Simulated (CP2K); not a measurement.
**BaO2 under changes of volume**

One of the cells (16.328 Å³/atom); the others are scaled copies at fixed shape and fractional positions:

```
Ba O
1.0
     4.32590    0.00000    0.00000
     0.98506    4.21226    0.00000
    -2.65548   -2.10613    2.68814
Ba O
1 2
Direct
  0.00000 0.00000 0.00000
  0.60930 0.60930 0.00000
  0.39070 0.39070 0.00000
```

- Program: CP2K 2026.2
- Functional: PBEsol
- Potentials or basis: POTENTIAL_UZH Ba GTH-PBE-q10, O GTH-PBE-q6; TZVP-MOLOPT-PBE-GTH basis
- Density cutoff: 8163 eV
- k mesh: 10 × 10 × 10
- Occupations: fermi-dirac, width 0.05 eV
- Spin: no spin polarisation

```tsv
volume (Å³/atom)	energy over the lowest point (meV/atom)	pressure (GPa)	gap on the mesh (eV)	largest force (eV/Å)
15.348	23.43	7.3	1.87	0.818
15.674	11.11	4.9	1.91	0.594
16.001	3.46	2.7	1.96	0.384
16.328	0.00	0.7	1.99	0.187
16.654	0.56	-1.0	2.03	0.006
16.981	4.20	-2.5	2.06	0.168
17.307	?	?	?	?
```

Q: What does the run at 17.307 Å³/atom give?

A: Energy over the lowest point 10.83 meV/atom; pressure -3.9 GPa; gap on the mesh 2.09 eV; largest force 0.331 eV/Å.

Worked out: A Birch-Murnaghan fit of order 3 (a polynomial in V^(-2/3)) to the other rows has its minimum at 16.45 Å³/atom with B0 = V·E''(V) = 89 GPa and B' = 4.9 at fixed shape and positions, which overstates the stiffness. It gives 10.93 meV/atom at 17.307 Å³/atom, against the run's 10.83, and -dE/dV = -4.0 GPa, against -3.9. A straight line through the other rows of the gap, of slope 1.89 eV per unit of ln V (its deformation potential), extrapolates to 2.10 eV, against the run's 2.09.

Energies are extrapolated to zero smearing.

Caveats: the potentials were made for another functional, which shifts forces and pressure; spin-orbit coupling is left out, which moves the levels of the heavy elements; the basis of atomic orbitals isn't converged, which shifts pressures, moduli and gaps.

A mesh can miss the band edges.

Cost: 7 timed runs behind this (PBEsol single point; inputs of 3 atoms) took 3.2 to 4.9 min of wall time each (median 4.3 min), on one thread of AMD EPYC 7R43 (Zen 3). Launch command: `OMP_NUM_THREADS=1 cp2k.psmp -i bao2_eos.inp -o bao2_eos.out`. The hosts were shared, so the times are rough.
